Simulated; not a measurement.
ZnIn₂S₄, one structure, two calculations

Cell: a Materials Project structure (computed, not necessarily an observed phase), atoms as given.

```cif
data_ZnIn2S4
_symmetry_space_group_name_H-M 'P-3m1'
_symmetry_Int_Tables_number 164
_cell_length_a 3.9236
_cell_length_b 3.9236
_cell_length_c 26.6088
_cell_angle_alpha 90.000
_cell_angle_beta 90.000
_cell_angle_gamma 120.000
loop_
_atom_site_label
_atom_site_type_symbol
_atom_site_symmetry_multiplicity
_atom_site_Wyckoff_symbol
_atom_site_fract_x
_atom_site_fract_y
_atom_site_fract_z
Zn Zn 2 d 0.3333 0.6667 0.5784
In3 In 2 d 0.3333 0.6667 0.1061
In5 In 2 c 0.0000 0.0000 0.7424
S7 S 2 d 0.6667 0.3333 0.5718
S8 S 2 d 0.3333 0.6667 0.1967
S9 S 2 d 0.6667 0.3333 0.0633
S12 S 2 d 0.6667 0.3333 0.3031
```

One atom of each set is listed.

First run. All values are calculated (DFT, PBE, plane waves and PAW, scalar-relativistic, 420 eV cutoff, Γ-centred 8×8×1 k-points, Fermi–Dirac smearing 0.02 eV), not measured.

```csv
site,V_zz (10²¹ V/m²),η
Zn,11.57,0.00
In3,-9.45,0.00
In5,7.52,0.00
S7,-11.16,0.00
S8,11.98,0.00
S9,-5.94,0.00
S12,-4.77,0.00
```

Second run. The same atoms and settings, except that the cutoff is 350 eV, the mesh is 10×10×2 and the Fermi–Dirac smearing is 0.05 eV.

Question: What does the second run give?

Answer: 

```csv
site,V_zz,η,change of V_zz
Zn,11.73,0.00,+0.16
In3,-9.44,0.00,+0.01
In5,7.54,0.00,+0.02
S7,-10.72,0.00,+0.44
S8,12.03,0.00,+0.05
S9,-5.93,0.00,+0.01
S12,-4.74,0.00,+0.03
```

The largest change of V_zz is on S7, from -11.16 to -10.72. In per cent, |V_zz| changes by +1 on Zn, 0 on In, -4 to 0 on S (all sites that start above 2).

Without spin–orbit coupling (the program notes it for In) the gradients can shift by some per cent, and by up to a factor of two, as the program warns. Semilocal functionals make gaps too small and can close them, so the real compound need not be a metal.

Time and hardware: of two timed runs behind this (inputs of 14 atoms), the shorter took 28 s of wall time and the longer 59 s, on one thread of Arm Neoverse V2. Launch command: `dft run input.yaml --threads 1 --pin off --max-ram 2560MiB --backend cpu --events-out ev --progress --plain --runs-dir out`. The hosts were shared with other jobs. The program was a development build.
